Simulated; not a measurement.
H2O on a (111) slab of CdS (F-43m (No. 216)), 4 planes, outer planes Cd (top) and S (bottom), 1 a cell of 59.3 Å², relaxed and still whole (its atoms last):

```xyz
19
Lattice="8.2751 0.0000 0.0000 -4.1375 7.1664 0.0000 0.0000 0.0000 22.2229" Properties=species:S:1:pos:R:3 pbc="T T T"
S     4.1375    0.0000    8.0000
S     2.0688    3.5832    8.0000
S     0.0000    0.0000    8.0000
S    -2.0688    3.5832    8.0000
Cd   -2.0688    5.9720    8.8446
Cd    0.0000    2.3888    8.8446
Cd    2.0688    5.9720    8.8446
Cd    4.1375    2.3888    8.8446
S     2.0686    5.8987   11.7676
S     4.1113    2.4890   11.5993
S    -2.0691    5.9268   11.8185
S     0.0237    2.4883   11.5997
Cd   -0.0132    4.8911   10.8369
Cd    2.0676    1.1566   11.2921
Cd    4.1504    4.8919   10.8353
Cd    6.2047    1.1727   11.7098
O     6.2036    1.9032   14.1468
H     5.4332    2.4979   14.0875
H     6.9747    2.4972   14.0898
```

Method: DFT PBE+D3(BJ), scalar-relativistic, plane waves, PAW. Cutoff 420 eV; k points 2×2×1 on the computed 19-atom cell (Γ-centred); Gaussian smearing, width 0.05 eV; no spin polarisation. The cell repeats along c with a dipole correction in the vacuum.

It binds with 0.40 eV a molecule against the clean slab and the free molecule (no zero-point or thermal terms); its shortest contact is O–Cd 2.54 Å. Take first-order desorption with no barrier to adsorption, no reaction on the face and an assumed prefactor of 10^13 s⁻¹.

Q: How long does a molecule stay at 573 K?

A: τ = ν⁻¹·exp(E/k_BT) with k_BT = 0.0494 eV: E/k_BT = 8.1, so τ ≈ 3×10^-10 s. At about one hit a site a second (10⁻⁶ mbar) the coverage is near τ × 1 s⁻¹, so a layer needs more than atmospheric pressure.

Q: Where does its peak lie in a desorption experiment heated at 5 K/s?

A: The peak obeys E/(k_B·T_p²) = (ν/β)·exp(−E/k_BT_p). Solving gives T_p ≈ 155 K (E/k_BT_p = 30.0). An error of 0.1 eV in E moves it by about 39 K, and larger molecules have larger prefactors, which lowers it.

Q: Is this physisorption or chemisorption?

A: The tightest contact, O–Cd 2.54 Å, is 1.21 times the sum of covalent radii, and deformation and lateral interaction add up to +0.07 eV; about 0.03 e cross the plane between them. It lies between the two: closer or more distorted than a van der Waals contact, longer than a covalent bond.

The clean reference is an ideal cut relaxed in this small cell. Real faces with dangling bonds reconstruct or are passivated, and a lower clean face would weaken the binding, shorten τ and lower T_p.

The reference crystal is the zinc-blende form of CdS, which isn't its usual structure.

Wall times, where recorded: PBE+D3(BJ) cell relaxation (2 atoms), 2.3 s on 4 threads; PBE+D3(BJ) single point (3 runs, 3 to 19 atoms), 2.1 to 13 s each on 4 threads; PBE+D3(BJ) relaxation (5 runs, 3 to 19 atoms), 55 s to 5.8 min each on 1 to 4 threads. They ran on Arm Neoverse V1 (where recorded). Launch command of the longest: `dft run input.yaml --threads 4 --pin off --max-ram 10240MiB --backend cpu --events-out ev --progress --plain --runs-dir out`. The times give a sense of scale, and aren't a controlled comparison. Some hosts were shared with other jobs. The program was a development build.
